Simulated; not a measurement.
Input and output of a single-point calculation on SbAs (started from an entry of an open crystallographic database) (a PAW code, HSE06). The cell was relaxed beforehand with r2SCAN.

```yaml
crystal:
  lattice:
    - [2.0430916326, 1.1795795041, 3.3833097646]
    - [-2.0430916326, 1.1795795041, 3.3833097646]
    - [0.0, -2.3591590082, 3.3833097646]
  atoms:
    - { symbol: Sb, position: [0.5, 0.5, 0.5] }
    - { symbol: As, position: [0.0, 0.0, 0.0] }
kpoints:
  mp_grid: { grid: [6, 6, 6] }
  band_path:
    path:
      - [0.0, 0.0, 0.0]
      - [0.5, 0.5, 0.5]
      - [0.7522970242, 0.2477029758, 0.5]
      - [0.5, -0.2477029758, 0.2477029758]
      - [0.5, 0.0, 0.0]
      - [0.3738514879, -0.3738514879, 0.0]
      - [0.6261485121, 0.0, 0.3738514879]
      - [0.5, 0.0, 0.5]
      - [0.25, 0.25, 0.375]
      - [0.5, -0.0247702976, 0.0247702976]
    npoints: 1
hamiltonian:
  xc: hse06
scf:
  occupations: { method: fermi_dirac, width: 0.02 }
  n_extra_bands: 4
output:
  forces: true
  stress: true
  eigenvalues: true
  write_density: true
  write_potential: true
  elf: true
  volumetric_format: npy
```

In the abridged output below, numbers in square brackets stand for lines, or ends of lines, that were taken out.
```
Functional definition: HSE06
Crystal: 2 atoms, lattice volume = 48.922 Å³
Basis set: ecut = 420 eV, 941 PW (Γ)
Bands: 19, of which v1, the nominal top of the filled ones, is band 15 counted from 1 (14 counted from 0)
[1]
Exchange kernel: α = 0.2500, screened, ω = 0.2079 Å⁻¹, Wigner–Seitz truncation, v(0) = 1046.7295 eV·Å³, q-mesh 6×6×6
hybrid outer 1: dexx = +5.143e-3 eV, tail = 6.67e-5 eV
hybrid outer 2: dexx = +4.284e-7 eV, tail = 2.73e-8 eV, Δε = 3.04e-3 eV
hybrid SCF converged: 2 outer / 11 inner (+7 warm-up)
Free energy (F): -11345.753452 eV
Internal energy: -11345.752002 eV  (E = F + TS)
E sigma→0 (E₀):  -11345.752727 eV
Entropy (-TS):   -0.001450 eV (-0.725 meV/atom)
[2]
--- Per-component energies (eV) ---
  E_band       = -454.283753
  E_kinetic    = 307.452549
  E_local      = -3146.631091
  E_nonlocal   = -310.036393
  E_hartree    = 1602.615984
  E_xc         = -175.219417
  E_vxc        = -141.324543
  E_exx        = -101.378998
  E_paw        = -6355.026301
  E_vpaw       = -166.218059
  E_ewald      = -3166.793407
  E_core_change = -0.734933
  E_smearing   = -0.001450
--- Forces (eV/Å), atoms counted from 1 ---
  atom   1  Sb      0.00000      0.00000      0.00000
  atom   2  As      0.00000      0.00000      0.00000
--- Stress (GPa, compression-positive) ---
       -1.037131       0.000000       0.000000
        0.000000      -1.037131       0.000000
        0.000000       0.000000      -1.452829
  P = ⅓ Tr σ = -1.1757 GPa (-11.757 kbar)
--- Band table (eV; the first three rows and the last of 32) ---
[3]
```

The rows of the band table are 0: (0, 0, 0) = Γ, 1: (0, 0, 1/6), 2: (0, 0, 1/3), 31: (-1/2, -1/2, -1/2) = T.

Problem. Give the withheld lines. They hold the Fermi energy and the band table, the symmetry found.

Solution.
```
[1]
Symmetry: 12 space group operations
Space group: R-3m (ITA 166)
[2]
Fermi energy:    11.077340 eV
[3]
  k-point 0: bands = […, -21.1552, -4.4967, 5.6475, 8.5556, 8.7420, 8.7420, 15.0787, 15.0787, 15.1524, 16.4828]
  k-point 1: bands = […, -21.1536, -4.1254, 3.9778, 8.6615, 8.8104, 9.6526, 13.6111, 13.6277, 13.9658, 16.6500]
  k-point 2: bands = […, -21.1501, -3.0403, 1.3648, 9.0236, 9.1338, 10.4048, 11.6276, 11.6577, 12.4340, 18.1625]
  k-point 31: bands = […, -21.1492, -1.8001, -0.5776, 9.6816, 9.6816, 10.6287, 10.6287, 10.8807, 11.8123, 20.6197]
```
The trailing digits, and the zero of the energies, depend on the potentials and thresholds.

With HSE06 the bands overlap by 0.69 eV (counted from 1, band 15 peaks at k = (1/6, 1/6, 1/3) and band 16 bottoms out at H₀–L (0.90 of the way from H₀)): no gap. (A hybrid can keep a metallic filling that it started from; no other start was tried.) The gap is the least over the mesh and the extra points. The mean pressure at these positions is -1.2 GPa, compression counted positive. The stress of a hybrid is loosely converged here.

Run as `dft run input.yaml --threads 2 --pin off --max-ram 2211MiB --backend cpu --events-out ev --progress --plain --runs-dir out`.

The values are computed, spin-unpolarised, and not measurements.

No spin-orbit coupling is included; it can move band edges with weight on the heavy atoms by tenths of an eV.

Where bands overlap, v1 and c1 are numbered by the electron count and aren't everywhere filled or empty.

The meshes of the hybrids are coarse, so their gaps aren't converged to the digits shown.

Time and hardware: 4 timed runs behind this (inputs of 2 atoms) needed 2.4 s to 2.1 min of wall time each, on 2 threads (processor not recorded). Of these: r2SCAN relaxation, 17 s; HSE06 single point, 2.1 min. This isn't a like-for-like benchmark. The program was a development build.
